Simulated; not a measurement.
The cell is COD entry 9008816, as deposited and not checked against the literature; nothing was relaxed.

LiHg: DFT, PBE, all-electron LAPW, scalar-relativistic.

Command: `dft run input.yaml --threads 1 --pin off --max-ram 2048MiB --backend cpu --events-out ev --progress --plain --runs-dir out` The run took 14 s on 1 thread of AMD EPYC 9R14 (Zen 4) (shared host).

```yaml
crystal:
  lattice:
    - [3.287, 0.0, 0.0]
    - [0.0, 3.287, 0.0]
    - [0.0, 0.0, 3.287]
  atoms:
    - { symbol: Li, position: [0.0, 0.0, 0.0] }
    - { symbol: Hg, position: [0.5, 0.5, 0.5] }
kpoints:
  mp_grid: { grid: [12, 12, 12] }
  band_path:
    path:
      - [0.0, 0.0, 0.0]
      - [0.0, 0.5, 0.0]
      - [0.5, 0.5, 0.0]
      - [0.0, 0.0, 0.0]
      - [0.5, 0.5, 0.5]
      - [0.0, 0.5, 0.0]
      - [0.5, 0.5, 0.5]
      - [0.5, 0.5, 0.0]
    npoints: 14
scf:
  occupations: { method: fermi_dirac, width: 0.05 }
hamiltonian:
  xc: pbe
  pseudopotentials: { kind: all_electron, lapw: { basis_error: 0.00025 } }
output:
  forces: true
  stress: true
  eigenvalues: true
  populations: true
  dos: { projected: true, de: 0.2, e_range: [-14, 8] }
```

Output:

```
Li: projections on atomic orbitals take those of the free atom 1s2 2s1, of charge +0.00 (hamiltonian.pseudopotentials.projection_atoms)
Hg: projections on atomic orbitals take those of the free atom 1s2 2s2 2p6 3s2 3p6 3d10 4s2 4p6 4d10 4f14 5s2 5p6 5d10 6s2, of charge +0.00 (hamiltonian.pseudopotentials.projection_atoms)
LAPW: plane waves up to 7.447 Å⁻¹, error target 2.5e-4 eV per atom; small_component_spin mean_spin; Li in spheres of 1.203 Å, 3 of its electrons in bands, Dirac shells []; Hg in spheres of 1.643 Å, 34 of its electrons in bands, Dirac shells []
Engine: dft
Pseudopotentials: kind: all_electron
Pseudopotential: Li, LAPW, valence charge 3, Koelling and Harmon's equation, gaussian nucleus
Pseudopotential: Hg, LAPW, valence charge 34, Koelling and Harmon's equation, gaussian nucleus
Functional definition: PBE
  parameter kappa = 0.804
  parameter beta = 0.06672455060314922
  exchange = pbe_x(kappa = kappa, mu = beta*pi^2/3)
  correlation = pbe_c(beta = beta)
Crystal: 2 atoms, lattice volume = 35.514 Å³
Basis set: ecut = 211.27527225842587 eV, 251 PW (Γ), exchange–correlation at level 2
Bands: 23, of which v1, the nominal top of the filled ones, is band 19 counted from 1 (18 counted from 0)
Symmetry: 48 space group operations
Space group: Pm-3m (ITA 221), of the structure as read, at distance tolerance 3.3e-5 Å
k-points: 84 of 1728
Non-local potential: Li, projectors of the file, none
Non-local potential: Hg, projectors of the file, none
Initial density: superposition of atomic densities (chi_scale 0.1, normalization cell, long waves kept (reshape's long-wave potential 0.00 eV rms))
Initial wavefunctions: plane waves of lowest kinetic energy (no species holds an atomic orbital)
Functional: x = pbe(κ = 0.804, μ = 0.2195149727645171), c = pbe(β = 0.06672455060314922)
iter 1 solved again at ethr=2.71e-4 eV; its pass at ethr=1.00e-1 eV (dr2=1.00e-1 eV) is discarded
SCF iter   1: F=—  HF=-534035.591133 eV  |F-HF|=—  |Δ(HF+E_count)|=         —  Δρ=1.36e-2  dr2=1.00e-1  ethr=2.71e-4  ⟨swp⟩=3.0  Hψ=12406  notcnv=0
preconditioner: auto → Kerker (q_TF=auto, 2.747 Å⁻¹)  [metal: Δε(μ)=0.141 eV  Ē_g=12.083 eV  σ=0.050 eV  W_gap=0.45  n_scr=18 (ndim 8)  ℏωp=22.5 eV  f_vac=0.000  D(μ)=0.50/eV (n_scr^D=0)]
iter 2 solved again at ethr=2.65e-5 eV; its pass at ethr=2.71e-4 eV (dr2=9.80e-3 eV) is discarded
SCF iter   2: F=—  HF=-534035.325221 eV  |F-HF|=—  |Δ(HF+E_count)|=   2.66e-1  Δρ=3.75e-3  dr2=9.80e-3  ethr=2.65e-5  ⟨swp⟩=2.0  Hψ=10051  notcnv=0
SCF iter   3: F=—  HF=-534035.297938 eV  |F-HF|=—  |Δ(HF+E_count)|=   2.73e-2  Δρ=4.22e-3  dr2=1.25e-2  ethr=2.65e-5  ⟨swp⟩=2.0  Hψ=5612  notcnv=0
SCF iter   4: F=—  HF=-534035.293575 eV  |F-HF|=—  |Δ(HF+E_count)|=         —  Δρ=2.60e-3  dr2=5.33e-3  ethr=2.65e-5  ⟨swp⟩=2.0  Hψ=5606  notcnv=0
the basis was enlarged: its passes take 66.4 KiB over the memory plan, 1 of 1 planned eigensolver slots
SCF iter   5: F=—  HF=-534035.292622 eV  |F-HF|=—  |Δ(HF+E_count)|=   9.53e-4  Δρ=1.25e-3  dr2=1.33e-3  ethr=1.44e-5  ⟨swp⟩=2.0  Hψ=5634  notcnv=0
SCF iter   6: F=—  HF=-534035.292620 eV  |F-HF|=—  |Δ(HF+E_count)|=   1.54e-6  Δρ=2.24e-4  dr2=2.20e-5  ethr=3.59e-6  ⟨swp⟩=2.0  Hψ=5606  notcnv=0
SCF iter   7: F=—  HF=-534035.292625 eV  |F-HF|=—  |Δ(HF+E_count)|=   4.62e-6  Δρ=6.43e-5  dr2=1.62e-6  ethr=5.95e-8  ⟨swp⟩=2.6  Hψ=5668  notcnv=0
SCF iter   8: F=—  HF=-534035.292625 eV  |F-HF|=—  |Δ(HF+E_count)|=   6.97e-7  Δρ=1.44e-5  dr2=8.18e-8  ethr=4.38e-9  ⟨swp⟩=2.9  Hψ=5727  notcnv=0
SCF iter   9: F=-534035.292625 eV  HF=-534035.292625 eV  |F-HF|=1.16e-10  |Δ(HF+E_count)|=  2.33e-10  Δρ=3.82e-6  dr2=5.21e-9  ethr=2.21e-10  ⟨swp⟩=2.7  Hψ=5693  notcnv=0
SCF 1 converged in 9 iterations: F = -534035.292625 eV  dr2 = 5.21e-9
NSCF: frozen V_eff on 99 k-points
SCF converged after 9 iterations
Free energy (F): -534035.292625 eV
Harris-Foulkes:  -534035.292625 eV  (|F-HF|=1.16e-10)
Internal energy: -534035.288261 eV  (E = F + TS)
E sigma→0 (E₀):  -534035.290443 eV
Entropy (-TS):   -0.004364 eV (-2.182 meV/atom)
Fermi energy:    13.305150 eV
--- Per-component energies (eV) ---
  E_band       = -1604.196767
  E_kinetic    = 610936.028800
  E_xc         = -10187.190123
  E_electrostatic = -1134784.126938  (all electrons and nuclei)
  E_smearing   = -0.004364  (= −TS)
  E_closure    = 0.000000  (closes the sum)
  E_atoms      = -534032.457040  (free atoms, spherical and without spin; not in F)
  Σ components = -534035.292625   (vs F -534035.292625, Δ=0.00e0)
  Basis errors (estimates in eV, not in F): energy 3.6e-5 per atom: plane waves 2.9e-5 (2.2e-5 summed), levels above the bands 6.2e-48, relativity 1.6e-9, radial functions 6.5e-6, core shells 5.2e-8; eigenvalues (radial functions only) 2.3e-6; not estimated: angular momenta, meshes, grids; target (lapw.basis_error) 2.5e-4; muffin-tin radii Li 1.203 Å, Hg 1.643 Å
--- Forces (eV/Å), atoms counted from 1 ---
  atom   1  Li    -0.00000000     0.00000000    -0.00000000
  atom   2  Hg     0.00000000     0.00000000    -0.00000000
  max |Σ_I F_I| component: 3.86e-31 eV/Å
--- Stress (GPa, compression-positive) ---
        1.674433      -0.000000       0.000000
       -0.000000       1.674433       0.000000
        0.000000       0.000000       1.674433
  P = ⅓ Tr σ = 1.6744 GPa (16.744 kbar)
--- Band table (eV; the first three rows and the last of 84) ---
  k-point 0: bands = ["-102.0611", "-80.0576", "-80.0539", "-80.0539", "-80.0539", "-80.0509", "-80.0509", "-80.0509", "-50.4754", "-50.4754", "-50.4754", "-33.0739", "5.0465", "5.3320", "5.3320", "6.5208", "6.5208", "6.5208", "18.4306", "18.4306", "18.4306", "23.5458", "23.5458"]
  k-point 1: bands = ["-102.0611", "-80.0576", "-80.0539", "-80.0539", "-80.0539", "-80.0509", "-80.0509", "-80.0509", "-50.4763", "-50.4753", "-50.4753", "-33.0737", "5.1278", "5.3402", "5.3915", "6.4897", "6.4897", "6.5235", "17.7163", "18.5774", "18.5774", "23.5276", "24.0053"]
  k-point 2: bands = ["-102.0611", "-80.0576", "-80.0539", "-80.0539", "-80.0539", "-80.0509", "-80.0509", "-80.0509", "-50.4789", "-50.4752", "-50.4752", "-33.0731", "5.2413", "5.3625", "5.6929", "6.4063", "6.4063", "6.5310", "16.2307", "19.0068", "19.0068", "23.4753", "24.1391"]
  k-point 83: bands = ["-102.0604", "-80.0576", "-80.0539", "-80.0539", "-80.0539", "-80.0510", "-80.0510", "-80.0510", "-50.4872", "-50.4872", "-50.4872", "-33.0651", "5.4440", "5.4440", "5.4440", "6.9898", "6.9898", "14.3826", "15.7065", "15.7065", "15.7065", "18.4496", "18.4496"]
--- Löwdin populations: 2 sites ---
  site symbol       q [e]
     0     Li      2.9926
     1     Hg     79.5193
  spilling = 0.005880 (of n_electrons = 83.000000)
```

populations.tsv:

```
# site	symbol	l	j	q
# orbitals = lowdin
# n_electrons = 83.000000
# spilling = 0.005880
# projection_atom_Li: 1s2 2s1
# projection_atom_Hg: 1s2 2s2 2p6 3s2 3p6 3d10 4s2 4p6 4d10 4f14 5s2 5p6 5d10 6s2
0	Li	0_1S	-	1.995390
0	Li	0_2S	-	0.997235
1	Hg	0_1S	-	2.000000
1	Hg	0_2S	-	1.999991
1	Hg	0_3S	-	1.999890
1	Hg	0_4S	-	1.998957
1	Hg	0_5S	-	1.987704
1	Hg	0_6S	-	1.576558
1	Hg	1_2P	-	6.000000
1	Hg	1_3P	-	6.000000
1	Hg	1_4P	-	5.999974
1	Hg	1_5P	-	5.997843
1	Hg	2_3D	-	10.000000
1	Hg	2_4D	-	9.999998
1	Hg	2_5D	-	9.958387
1	Hg	3_4F	-	13.999999
```
